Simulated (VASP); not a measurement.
# TaP under changes of volume

One of the cells (16.071 Å³/atom); the others are scaled copies at fixed shape and fractional positions:

```
Ta P
1.0
    -1.67351    1.67351    5.73845
     1.67351   -1.67351    5.73845
     1.67351    1.67351   -5.73845
Ta P
2 2
Direct
  0.74958 0.74958 0.00000
  0.49958 0.99958 0.50000
  0.16642 0.16642 0.00000
  0.91642 0.41642 0.50000
```

The cell is a database's computed one.

```yaml
Program: VASP 6.6.1
Functional: PBE
Potentials_or_basis: VASP PAW PBE potentials, release 64 (Ta_pv, P)
Cutoff: 520 eV
k_mesh: 11 × 11 × 11
Occupations: fermi-dirac, width 0.05 eV
Spin: no spin polarisation
```

```csv
volume (Å³/atom),energy over the lowest point (meV/atom),pressure (GPa),largest force (eV/Å)
14.811,52.94,17.0,0.039
15.126,25.07,11.4,0.029
15.441,7.63,6.3,0.020
16.071,0.00,-2.3,0.005
16.386,8.04,-5.9,0.002
16.702,?,?,?
```

What does the run at 16.702 Å³/atom give?

Energy over the lowest point 22.93 meV/atom; pressure -9.2 GPa; largest force 0.008 eV/Å.

Worked out: A Birch-Murnaghan fit of order 3 (a polynomial in V^(-2/3)) to the other rows has its minimum at 15.90 Å³/atom with B0 = V·E''(V) = 207 GPa and B' = 4.2 at fixed shape and positions, which overstates the stiffness. It gives 23.01 meV/atom at 16.702 Å³/atom, against the run's 22.93, and -dE/dV = -9.2 GPa, against -9.2.

Energies are extrapolated to zero smearing.

Run times: 6 timed runs behind this (PBE equation of state; inputs of 4 atoms) took 4.8 to 6 min of wall time each (median 5.4 min), on one MPI rank of Intel Xeon Platinum 8488C (Sapphire Rapids). Launch command: `mpirun -np 1 vasp_std > vasp.out`. The hosts were shared, so the times are rough.
